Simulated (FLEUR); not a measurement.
# SnSe (Fm-3m) in FLEUR: notebook, part 2 of 2

FLEUR MaX-R8.1 (later development tree). The steps go on from the part before.

## Step 3: Equation of state, LDA, 25.63 Å³/atom (volume scaled by 0.94)

Changes to inp.xml since step 2:

```diff
@@ -7,8 +7,5 @@
       <cutoffs Kmax="4.1" Gmax="12.7" GmaxXC="12.7" numbands="0"/>
-      <scfLoop itmax="80" minDistance="0.0001" maxIterBroyd="30" imix="Anderson" alpha="0.05" precondParam="0.0" spinf="2.0" sdNocoIR="T"/>
-      <coreElectrons ctail="F" frcor="F" kcrel="0" coretail_lmax="0"/>
-      <xcFunctional name="LibXC" relativisticCorrections="F">
-         <LibXCName exchange="mgga_x_r2scan" correlation="mgga_c_r2scan"/>
-         <AuxGGA exchange="117" correlation="130"/>
-      </xcFunctional>
+      <scfLoop itmax="60" minDistance="0.00001" maxIterBroyd="15" imix="Anderson" alpha="0.05" precondParam="0.0" spinf="2.0" sdNocoIR="T"/>
+      <coreElectrons ctail="T" frcor="F" kcrel="0" coretail_lmax="0"/>
+      <xcFunctional name="vwn" relativisticCorrections="F"/>
       <magnetism jspins="1"/>
@@ -27,3 +24,3 @@
       <xi:include xmlns:xi="http://www.w3.org/2001/XInclude" href="sym.xml"> </xi:include>
-      <bulkLattice scale="1.0">
+      <bulkLattice scale="0.9795861087">
          <bravaisMatrix>
@@ -37,3 +34,3 @@
       <species name="Tin (Sn)" element="Sn" atomicNumber="50">
-         <mtSphere radius="2.66" gridPoints="879" logIncrement="0.015"/>
+         <mtSphere radius="2.63" gridPoints="879" logIncrement="0.015"/>
          <atomicCutoffs lmax="10" lnonsphr="10"/>
@@ -53,3 +50,3 @@
       <species name="Selenium (Se)" element="Se" atomicNumber="34">
-         <mtSphere radius="2.56" gridPoints="847" logIncrement="0.015"/>
+         <mtSphere radius="2.48" gridPoints="847" logIncrement="0.015"/>
          <atomicCutoffs lmax="10" lnonsphr="10"/>
```

Potentials or basis: all-electron, FLAPW.

Command:

```console
$ inpgen -f crystal.txt -profile fastHighL
$ # inp.xml edited to the form shown
$ fleur_MPI
```

Standard output:

```text
Welcome to FLEUR        (www.flapw.de)
      MaX-Release 8.1          (www.max-centre.eu)

 ========== k-point set info ==========
 Selected k-point list: default-1
 k-point list type: mesh
 8 x 8 x 8
 Number of k points: 29

 ------------Calculation Setup---------------------------
 Number of MPI-tasks      :            1
 Number of PE/node        :            1
 Number of OMP-threads    :            1
 Most efficient MPI parallelization for:
           1          29
 Additional eigenvalue parallelization possible
 Number of basis functions:          485
 Approximate size of matrices (H+S) per k-point:         0.004 GB
 --------------------------------------------------------
 Iteration:     1   Distance:       4.83900512 me/bohr^3
 Iteration:     2   Distance:       4.38497380 me/bohr^3
 Iteration:     3   Distance:       2.28503357 me/bohr^3
 Iteration:     4   Distance:       0.90190740 me/bohr^3
 Iteration:     5   Distance:       0.66650295 me/bohr^3
 Iteration:     6   Distance:       0.07468282 me/bohr^3
 Iteration:     7   Distance:       0.06638954 me/bohr^3
 Iteration:     8   Distance:       0.02072279 me/bohr^3
 Iteration:     9   Distance:       0.00277967 me/bohr^3
 Iteration:    10   Distance:       0.00266677 me/bohr^3
 Iteration:    11   Distance:       0.00022078 me/bohr^3
 Iteration:    12   Distance:       0.00002980 me/bohr^3
 Iteration:    13   Distance:       0.00002029 me/bohr^3
 Iteration:    14   Distance:       0.00000172 me/bohr^3

 ********************************************************************
 Run finished successfully
 Stop message:
   all done
 ********************************************************************
```

out.xml (last iteration):

```text
<iteration numberForCurrentRun="   14" overallNumber="   14">
         <energyParameters units="Htr">
            <atomicEP atomType="1" spin="1" branch="5s" branchLowest="-4.50" branchHighest="0.66" value="-0.0339726101"/>
            <atomicEP atomType="1" spin="1" branch="5p" branchLowest="-2.87" branchHighest="1.28" value="0.1906478588"/>
            <atomicEP atomType="1" spin="1" branch="4d" branchLowest="-16.98" branchHighest="-0.51" value="-0.5268777017"/>
            <atomicEP atomType="1" spin="1" branch="4f" branchLowest="-9.99" branchHighest="1.78" value="0.5472616280"/>
            <loAtomicEP atomType="1" spin="1" branch="4s" branchLowest="-30.58" branchHighest="-4.50" value="-4.4977111492"/>
            <loAtomicEP atomType="1" spin="1" branch="4p" branchLowest="-25.23" branchHighest="-2.87" value="-2.8859952698"/>
            <loAtomicEP atomType="1" spin="1" branch="4p" branchLowest="-25.23" branchHighest="-2.87" value="-2.8859952698"/>
            <loAtomicEP atomType="1" spin="1" branch="4d" branchLowest="-16.98" branchHighest="-0.51" value="-0.5396786973"/>
            <loAtomicEP atomType="1" spin="1" branch="4f" branchLowest="-9.99" branchHighest="1.78" value="0.5472630703"/>
[... 109 lines left out ...]
            <FockExchangeEnergyValence value="0.0000000000"/>
            <FockExchangeEnergyCore value="0.0000000000"/>
            <atomTypeDependentContributions atomType="1">
               <electronNucleiInteractionDifferentMTs value="7481.8976780120"/>
               <MadelungTerm value="-23.5054893249"/>
            </atomTypeDependentContributions>
            <atomTypeDependentContributions atomType="2">
               <electronNucleiInteractionDifferentMTs value="2925.8480336708"/>
               <MadelungTerm value="-13.3956884503"/>
            </atomTypeDependentContributions>
            <tkbTimesEntropy value="0.0000013541"/>
            <freeEnergy value="-8600.9257864183"/>
            <extrapolationTo0K value="-8600.9257857413"/>
         </totalEnergy>
         <densityConvergence units="me/bohr^3">
            <chargeDensity spin="1" distance="0.0000017243"/>
         </densityConvergence>
      </iteration>
```

Wall time 26 s (1 thread of Intel Xeon 6975P-C (Granite Rapids), shared host); peak memory 0.06 GiB.

What came out:

- Free energy: -234043.1136 eV
- Band gap on the k mesh: 0.78 eV, indirect (least direct gap 0.89 eV)
- Valence electrons inside the program's atomic spheres: Sn 20.09; Se 14.69 (radii Sn 2.63, Se 2.48 bohr)

Caveat: spin-orbit coupling is left out, which moves the levels of the heavy elements.

## Step 4: Equation of state, LDA, 26.18 Å³/atom (volume scaled by 0.96)

Changes to inp.xml since step 3:

```diff
@@ -24,3 +24,3 @@
       <xi:include xmlns:xi="http://www.w3.org/2001/XInclude" href="sym.xml"> </xi:include>
-      <bulkLattice scale="0.9795861087">
+      <bulkLattice scale="0.9864848297">
          <bravaisMatrix>
```

Command:

```console
$ inpgen -f crystal.txt -profile fastHighL
$ # inp.xml edited to the form shown
$ fleur_MPI
```

It took 30 s on 1 thread of Intel Xeon 6975P-C (Granite Rapids), shared host; peak memory 0.06 GiB.

The run converged. Its results:

| Quantity | Value |
| --- | --- |
| Free energy | -234043.1084 eV |
| Band gap on the k mesh | 0.75 eV, indirect (least direct gap 0.79 eV) |
| Valence electrons inside the program's atomic spheres | Sn 20.07; Se 14.68 (radii Sn 2.63, Se 2.48 bohr) |

Caveat: spin-orbit coupling is left out, which moves the levels of the heavy elements.

## Step 5: Equation of state, LDA, 27.27 Å³/atom

Changes to inp.xml since step 4:

```diff
@@ -24,3 +24,3 @@
       <xi:include xmlns:xi="http://www.w3.org/2001/XInclude" href="sym.xml"> </xi:include>
-      <bulkLattice scale="0.9864848297">
+      <bulkLattice scale="1.0000000000">
          <bravaisMatrix>
```

Command:

```console
$ inpgen -f crystal.txt -profile fastHighL
$ # inp.xml edited to the form shown
$ fleur_MPI
```

It took 28 s on 1 thread of Intel Xeon 6975P-C (Granite Rapids), shared host; peak memory 0.06 GiB.

The run converged. Its results:

| Quantity | Value |
| --- | --- |
| Free energy | -234043.0757 eV |
| Band gap on the k mesh | 0.61 eV, direct |
| Valence electrons inside the program's atomic spheres | Sn 20.03; Se 14.65 (radii Sn 2.63, Se 2.48 bohr) |

Caveat: spin-orbit coupling is left out, which moves the levels of the heavy elements.

## Step 6: Equation of state, LDA, 28.36 Å³/atom (volume scaled by 1.04)

Changes to inp.xml since step 5:

```diff
@@ -24,3 +24,3 @@
       <xi:include xmlns:xi="http://www.w3.org/2001/XInclude" href="sym.xml"> </xi:include>
-      <bulkLattice scale="1.0000000000">
+      <bulkLattice scale="1.0131594038">
          <bravaisMatrix>
```

Potentials or basis: all-electron, FLAPW.

Command:

```console
$ inpgen -f crystal.txt -profile fastHighL
$ # inp.xml edited to the form shown
$ fleur_MPI
```

Wall time 29 s (1 thread of Intel Xeon 6975P-C (Granite Rapids), shared host); peak memory 0.07 GiB.

Results (log left out):

* Free energy: -234043.0183 eV
* Band gap on the k mesh: 0.45 eV, direct
* Valence electrons inside the program's atomic spheres: Sn 20.00; Se 14.63 (radii Sn 2.63, Se 2.48 bohr)

Caveat: spin-orbit coupling is left out, which moves the levels of the heavy elements.

## Step 7: Equation of state, LDA, 28.91 Å³/atom (volume scaled by 1.06)

Changes to inp.xml since step 6:

```diff
@@ -24,3 +24,3 @@
       <xi:include xmlns:xi="http://www.w3.org/2001/XInclude" href="sym.xml"> </xi:include>
-      <bulkLattice scale="1.0131594038">
+      <bulkLattice scale="1.0196128224">
          <bravaisMatrix>
```

Command:

```console
$ inpgen -f crystal.txt -profile fastHighL
$ # inp.xml edited to the form shown
$ fleur_MPI
```

It took 29 s on 1 thread of Intel Xeon 6975P-C (Granite Rapids), shared host; peak memory 0.06 GiB.

Results (log left out):

```
Free energy                                           : -234042.9819 eV
Band gap on the k mesh                                : 0.38 eV, direct
Valence electrons inside the program's atomic spheres : Sn 19.99; Se 14.62 (radii Sn 2.63, Se 2.48 bohr)
```

Caveat: spin-orbit coupling is left out, which moves the levels of the heavy elements.

## Step 8: Equation of state, LDA

This step only gathers the single runs of the series.

What came out:

- Equilibrium volume: 25.57 Å³/atom (rough: see the caveat)
- Bulk modulus: 60 GPa (rough)

Energy against volume, from the lowest point:
```csv
volume (Å³/atom),energy (meV/atom)
25.635,0.00
26.180,2.60
27.271,18.99
28.362,47.67
28.907,65.87
```

Caveat: the minimum lies near or beyond the end of the volumes run.
